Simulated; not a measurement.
Starting structure of a cell relaxation (symmetry kept):

```yaml
crystal:
  lattice:
    - [0.00000, 3.81899, 3.81899]
    - [3.81899, 0.00000, 3.81899]
    - [3.81899, 3.81899, 0.00000]
  atoms:
    - { symbol: Ca, position: [0.75000, 0.75000, 0.75000] }
    - { symbol: Ca, position: [0.25000, 0.25000, 0.25000] }
    - { symbol: Pb, position: [0.00000, 0.00000, 0.00000] }
```

Computed with DFT PBEsol, scalar-relativistic, plane waves, PAW.

Plane waves to 420 eV, a k mesh through Γ of 6×6×6 on the computed 3-atom cell and Gaussian smearing (0.02 eV); no spin polarisation.

Q: What does it relax to?

A: The volume decreases by 1.59 Å³/atom to 35.54 Å³/atom, and the energy falls by 6.2 meV/atom. Final structure:
```cif
data_structure
_symmetry_space_group_name_H-M 'Fm-3m'
_symmetry_Int_Tables_number 225
_cell_length_a 7.5271
_cell_length_b 7.5271
_cell_length_c 7.5271
_cell_angle_alpha 90.000
_cell_angle_beta 90.000
_cell_angle_gamma 90.000
_cell_volume 426.47
loop_
_atom_site_label
_atom_site_type_symbol
_atom_site_symmetry_multiplicity
_atom_site_Wyckoff_symbol
_atom_site_fract_x
_atom_site_fract_y
_atom_site_fract_z
_atom_site_occupancy
Ca1 Ca 8 c 0.25000 0.25000 0.75000 1
Pb1 Pb 4 a 0.00000 0.00000 0.00000 1
```

Course of the relaxation (steps run on the plane waves of an earlier cell, and the basis is chosen afresh near the end, so energy and pressure can step there; trial steps that raised the energy were taken back; energies are free energies):

```tsv
step	E − E_final (meV/atom)	P (GPa)	V (Å³/atom)
1	6.2	-1.22	37.13
2	0.1	-0.20	35.80
3	0.0	0.01	35.54
4	0.0	0.01	35.54
```

Spin–orbit coupling is left out, which can shift energies with elements as heavy as these.

Cost: 1 run of about 0.17 core-minutes, on Arm Neoverse V1 (shared hosts).